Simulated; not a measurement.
# A run on CdHgTe2 that went wrong

Intended: CdHgTe2, PBE, plane waves and PAW. The input:

```yaml
crystal:
  lattice:
    - [2.3236307016, 1.341548811, 7.5833531998]
    - [-2.3236307016, 1.341548811, 7.5833531998]
    - [0.0, -2.6830976221, 7.5833531998]
  atoms:
    - { symbol: Cd, position: [0.99982653, 0.99982653, 0.99982653] }
    - { symbol: Hg, position: [0.50000908, 0.50000908, 0.50000908] }
    - { symbol: Te, position: [0.12481884, 0.12481884, 0.12481884] }
    - { symbol: Te, position: [0.62534555, 0.62534555, 0.62534555] }
basis:
  ecutwfc: 420
kpoints:
  mp_grid: { grid: [12, 12, 12] }
hamiltonian:
  xc: pbe
scf:
  occupations: { method: gaussian, width: 0.1 }
output:
  forces: true
  stress: true
  eigenvalues: true
magnetization:
  spin_orbit: true
```

Command:

```bash
dft run input.yaml --threads 1 --pin off --max-ram 2560MiB --backend cpu --events-out ev --progress --plain --runs-dir out
```

Output, shortened:

```text
Error: inconsistent input (magnetization.spin_orbit, magnetization.noncollinear): true requires noncollinear: true — spin–orbit coupling acts on 2-spinor wavefunctions; set both flags
```

Task: What is wrong, and how is it cured?

Result: The fault is spin-orbit coupling without non-collinear spin. The coupling acts on two-component spinors. The cure is the spin-orbit key removed, as no coupling was intended (to keep it, non-collinear spin must be switched on).

The change to the input:

```diff
-magnetization:
-  spin_orbit: true
```

The mended run converges, with a pressure of 1.09 GPa, a largest force of 0.023 eV/Å, no gap.

The mended run took 89 s on 1 thread of Intel(R) Xeon(R) Platinum 8488C (Sapphire Rapids), on a shared host, peak memory 1 GiB.